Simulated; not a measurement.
A plane-wave DFT run (scalar-relativistic PAW potentials unless the input names others): input and command.

```yaml
crystal:
  lattice:
    - [4.0362797595, 0.0, 0.0]
    - [0.0, 4.0362797595, 0.0]
    - [0.0, 0.0, 4.0362797595]
  atoms:
    - { symbol: Sc, position: [0.0, 0.0, 0.0] }
    - { symbol: Ga, position: [0.0, 0.5, 0.5] }
    - { symbol: Ga, position: [0.5, 0.0, 0.5] }
    - { symbol: Ga, position: [0.5, 0.5, 0.0] }
basis:
  ecutwfc: 420
kpoints:
  mp_grid: { grid: [10, 10, 10] }
hamiltonian:
  xc: pbe
  hubbard: { sites: [{ species: Sc, l: d, u_eff: 40.0 }] }
scf:
  occupations: { method: gaussian, width: 0.1 }
  max_iter: 60
output:
  forces: true
  eigenvalues: true
  stress: true
```

```bash
dft run input.yaml --threads 1 --pin off --max-ram 2560MiB --backend cpu --events-out ev --progress --plain --runs-dir out
```

Abridged log:
```
Basis set: ecut = 420 eV, 1309 PW (Γ), exchange–correlation on 54×54×54 points (8 copies of the dense FFT grid, shifted against one another)
Bands: 30, of which v1, the nominal top of the filled ones, is band 25 counted from 1 (24 counted from 0)
Symmetry: 48 space group operations
k-points: 56 of 1000
SCF iter   1: F=—  HF=-13473.695527 eV  |F-HF|=—  |Δ(HF+E_count)|=         —  Δρ=5.60e-2  dr2=3.65e0  ethr=3.10e-3  ⟨swp⟩=8.4  Hψ=8419  notcnv=0
SCF iter   2: F=—  HF=-13473.929683 eV  |F-HF|=—  |Δ(HF+E_count)|=   2.34e-1  Δρ=3.57e-2  dr2=1.86e0  ethr=3.10e-3  ⟨swp⟩=3.9  Hψ=4065  notcnv=0  defer=30
SCF iter   3: F=—  HF=-13473.665670 eV  |F-HF|=—  |Δ(HF+E_count)|=   2.64e-1  Δρ=1.63e-2  dr2=2.36e-1  ethr=3.10e-3  ⟨swp⟩=3.1  Hψ=3872  notcnv=0  defer=30
SCF iter   4: F=—  HF=-13473.506435 eV  |F-HF|=—  |Δ(HF+E_count)|=   1.59e-1  Δρ=9.84e-3  dr2=8.98e-2  ethr=4.71e-4  ⟨swp⟩=3.1  Hψ=4564  notcnv=0  defer=30
SCF iter   5: F=—  HF=-13473.477105 eV  |F-HF|=—  |Δ(HF+E_count)|=   2.93e-2  Δρ=2.57e-3  dr2=6.37e-3  ethr=1.80e-4  ⟨swp⟩=3.5  Hψ=3550  notcnv=0  defer=30
SCF iter   6: F=—  HF=-13473.474323 eV  |F-HF|=—  |Δ(HF+E_count)|=   2.78e-3  Δρ=5.16e-4  dr2=2.78e-4  ethr=1.27e-5  ⟨swp⟩=3.1  Hψ=3148  notcnv=0  defer=30
SCF iter   7: F=—  HF=-13473.474326 eV  |F-HF|=—  |Δ(HF+E_count)|=   2.95e-6  Δρ=2.43e-4  dr2=1.94e-5  ethr=5.57e-7  ⟨swp⟩=3.1  Hψ=3894  notcnv=0  defer=30
SCF iter   8: F=—  HF=-13473.474317 eV  |F-HF|=—  |Δ(HF+E_count)|=   8.74e-6  Δρ=2.58e-5  dr2=6.32e-7  ethr=3.88e-8  ⟨swp⟩=3.1  Hψ=3533  notcnv=0  defer=29
SCF iter   9: F=—  HF=-13473.474317 eV  |F-HF|=—  |Δ(HF+E_count)|=   1.13e-8  Δρ=1.10e-5  dr2=1.26e-7  ethr=2.00e-10  ⟨swp⟩=11.4  Hψ=10565  notcnv=0
SCF iter  10: F=-13473.474317 eV  HF=-13473.474317 eV  |F-HF|=1.22e-8  |Δ(HF+E_count)|=   2.30e-8  Δρ=3.16e-6  dr2=5.63e-9  ethr=2.00e-10  ⟨swp⟩=5.4  Hψ=6275  notcnv=0
SCF 1 converged in 10 iterations: F = -13473.474317 eV  dr2 = 5.63e-9
SCF converged after 10 iterations
Free energy (F): -13473.474317 eV
Harris-Foulkes:  -13473.474317 eV  (|F-HF|=1.22e-8)
Internal energy: -13473.469669 eV  (E = F + TS)
E sigma→0 (E₀):  -13473.471993 eV
Entropy (-TS):   -0.004648 eV (-1.162 meV/atom)
Fermi energy:    14.734415 eV
--- Forces (eV/Å), atoms counted from 1 ---
  atom   1  Sc     0.00000000     0.00000000     0.00000000
  atom   2  Ga     0.00000000     0.00000000     0.00000000
  atom   3  Ga     0.00000000     0.00000000     0.00000000
  atom   4  Ga     0.00000000     0.00000000     0.00000000
--- Stress (GPa, compression-positive) ---
       52.301507       0.000000       0.000000
        0.000000      52.301507       0.000000
        0.000000       0.000000      52.301507
  P = ⅓ Tr σ = 52.3015 GPa (523.015 kbar)
Occupation matrices written to <dir>
```

Question: What should be changed?

Answer: The fault is an enormous or negative U (hamiltonian.hubbard: not typed → {"sites": [{"species": "Sc", "l": "d", "u_eff": 40.0}]}, the first being the value of the sound run). Setting it back cures it. The run converged all the same, with an energy at zero smearing 3.3 eV/atom above the reference's (the Hamiltonian itself differs), pressure 52.30 GPa, largest force 0.000 eV/Å, no gap on the mesh, so convergence alone doesn't show that an input is right. A reference run from the same start on usual settings converged with pressure 5.21 GPa, largest force 0.000 eV/Å, no gap on the mesh.

The run took 11 s on 1 thread of Intel(R) Xeon(R) Platinum 8375C CPU @ 2.90GHz (Ice Lake), on a shared host, peak memory 0.52 GiB.